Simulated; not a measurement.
# Li₂WO₄, a database entry at a rescaled volume

```
CELL_PARAMETERS angstrom
4.90104 2.99198 0.00000
4.90104 -2.99198 0.00000
0.05080 0.00000 -5.01888
ATOMIC_POSITIONS crystal
Li 0.65200 0.94600 0.75400
Li 0.05400 0.34800 0.74600
Li 0.34800 0.05400 0.24600
Li 0.94600 0.65200 0.25400
O 0.26830 0.98430 0.87790
O 0.01570 0.73170 0.62210
O 0.73170 0.01570 0.12210
O 0.98430 0.26830 0.37790
W 0.32837 0.67163 0.75000
W 0.67163 0.32837 0.25000
O 0.49290 0.29250 0.55850
O 0.70750 0.50710 0.94150
O 0.50710 0.70750 0.44150
O 0.29250 0.49290 0.05850
```

Level: r2SCAN, no spin polarisation; 500 eV; 4×4×4 Γ-centred mesh; fermi-dirac occupations (width 0.0271 eV); the program, fixed geometry.

Question: Give the Bader charges.

Answer: Bader charges in e: Li +0.91, W +3.09, O -1.27 to -1.19. In the mean W gives up most and O takes most.

Question: Is it stable against the elements?

Answer: -2.41 eV an atom against the elements' usual phases (free molecules for gases, crystals otherwise, with no correction for O₂ or N₂), so it is bound against them; other compounds may still compete. Relaxing would lower it.

Question: Is the cell too large or too small?

Answer: The pressure is -3.0 GPa (compression positive), so with the atoms held at these fractions the cell would first shrink. The principal stresses -3.5, -3.1, -2.4 GPa differ, so its shape would change too.

Question: Describe some of the short contacts.

Answer: O–W at 1.79 Å: least valence density 1.50 e/Å³ and ELF 0.35 there. Li–O at 1.99 Å: least valence density 0.16 e/Å³ and ELF 0.03 there, a closed-shell (ionic or weak) contact. Both are smooth PAW fields, read partly inside the augmentation spheres.

Question: What is the character of the valence top and the conduction bottom?

Answer: Within 0.7 eV of the edges, the states project mainly on O p (97 %) below the gap and on W d (66 %) and O p (29 %) above it.

Question: What is the band gap?

Answer: The gap is 4.13 eV, indirect (the least direct gap found is 4.23 eV).

Question: Which atom feels the largest force, and which way?

Answer: The largest is on W9 (and as large on other atoms): 0.24 eV/Å, components (0.00, -0.24, 0.00). It makes 51° with the line to a nearest neighbour, O6 at 1.79 Å.

Origin: a database entry at a rescaled volume. Caveats: no spin-orbit coupling, which can shift this gap by tenths of an eV.

Time and hardware: the run behind this (14 atoms in its input) took 4.7 min of wall time on one thread (processor not recorded). Command: `dft run input.yaml --threads 1 --pin off --max-ram 2560MiB --backend cpu --events-out ev --progress --plain --runs-dir out`. The program was a development build.
